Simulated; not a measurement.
**SnS under changes of volume**

One of the cells (24.192 Å³/atom); the others are scaled copies at fixed shape and fractional positions:

```
Sn S
1.0
    11.20000    0.00000    0.00000
     0.00000    3.98700    0.00000
     0.00000    0.00000    4.33400
Sn S
4 4
Direct
  0.88060 0.75000 0.88020
  0.61940 0.25000 0.38020
  0.38060 0.75000 0.61980
  0.11940 0.25000 0.11980
  0.14920 0.75000 0.52070
  0.35080 0.25000 0.02070
  0.64920 0.75000 0.97930
  0.85080 0.25000 0.47930
```

* Program: an electronic-structure code
* Functional: rPW86-PBE
* Potentials or basis: built-in PAW
* Cutoff: 420 eV (not typed: the program's choice for these potentials)
* k mesh: 3 × 7 × 6
* Occupations: fermi-dirac, width 0.05 eV
* Spin: no spin polarisation

```csv
volume (Å³/atom),energy over the lowest point (meV/atom),pressure (GPa),gap on the mesh (eV),largest force (eV/Å)
22.740,109.14,10.8,0.85,0.652
23.224,79.25,9.0,0.93,0.498
23.708,54.65,7.3,1.00,0.354
24.192,?,?,?,?
24.675,19.39,4.4,1.09,0.126
25.159,7.90,3.2,1.14,0.054
25.643,0.00,2.1,1.17,0.142
```

**Question.** What does the run at 24.192 Å³/atom give?

**Answer.** Energy over the lowest point 34.85 meV/atom; pressure 5.8 GPa; gap on the mesh 1.05 eV; largest force 0.218 eV/Å.

Worked out: A Birch-Murnaghan fit of order 3 (a polynomial in V^(-2/3)) to the other rows has no minimum within the range. It gives 34.83 meV/atom at 24.192 Å³/atom, against the run's 34.85, and -dE/dV = 5.8 GPa, against 5.8. A parabola through the other rows of the gap, of slope 2.59 eV per unit of ln V there, gives 1.05 eV, against the run's 1.05.

Energies are extrapolated to zero smearing.

Caveats: odd divisions of the mesh miss points on the zone boundary, where band edges often lie, so the gap on the mesh can be too wide; spin-orbit coupling is left out, which moves the levels of the heavy elements; the PAW data sets come from PBE, with cores solved anew for the run's functional, which leaves a small shift of forces and pressure.

A mesh can miss the band edges.

Cost: 7 timed runs behind this (rPW86-PBE single point; inputs of 8 atoms) needed 11 to 16 s of wall time each (median 14 s), on 2 threads of Arm Neoverse V1. Launch command: `dft run input.yaml --threads 2 --pin off --max-ram 5120MiB --backend cpu --events-out ev --progress --plain --runs-dir out`. The hosts were shared with other jobs. The program was a development build.
